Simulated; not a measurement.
# Two states of TiTe

```
Ti Te
1.0
     3.86823    0.00000    0.00000
    -1.93412    3.34999    0.00000
     0.00000    0.00000    6.44705
Ti Te
2 2
Direct
  0.00000 0.00000 0.00000
  0.00000 0.00000 0.50000
  0.33334 0.66667 0.25000
  0.66667 0.33333 0.75000
```

The numbers come from plane-wave PAW DFT: PBE, with U_eff = 4.66 eV on Ti d (all-electron-ortho-atomic projectors), 420 eV, 7×7×4 Γ-centred k points, fermi-dirac occupations (width 0.1 eV). Nothing was relaxed.

State A: Ti1 along (-0.02, 0.21, -0.98), Ti2 along (-0.03, -0.24, 0.97) (spinors with spin-orbit coupling). State B: Ti1 along (0.86, -0.51, -0.01), Ti2 along (-0.86, 0.50, -0.01) (spinors with spin-orbit coupling).

Question: Compare the two self-consistent states.

Answer: State A is lower by 1.3 meV an atom at zero smearing.

```json
{"state": "A", "free energy (meV/atom)": "0.0", "largest moment in a small sphere (μB)": "1.42", "net moment (μB/cell)": "0.11", "gap on mesh (eV)": "1.43", "pressure (GPa)": "26.0", "largest force (eV/Å)": "0.01"}
{"state": "B", "free energy (meV/atom)": "1.3", "largest moment in a small sphere (μB)": "1.42", "net moment (μB/cell)": "0.05", "gap on mesh (eV)": "1.52", "pressure (GPa)": "26.0", "largest force (eV/Å)": "0.00"}
```

Origin: a database entry at a rescaled volume. Caveats: atoms or cell far from equilibrium; the SCF threshold is loose for a stress; an odd or shifted mesh can miss the band edges, so this level's true gap may be smaller.

Two timed runs behind this (inputs of 4 atoms) took 5.8 min of wall time each, on 2 threads (processor not recorded). The program was a development build.
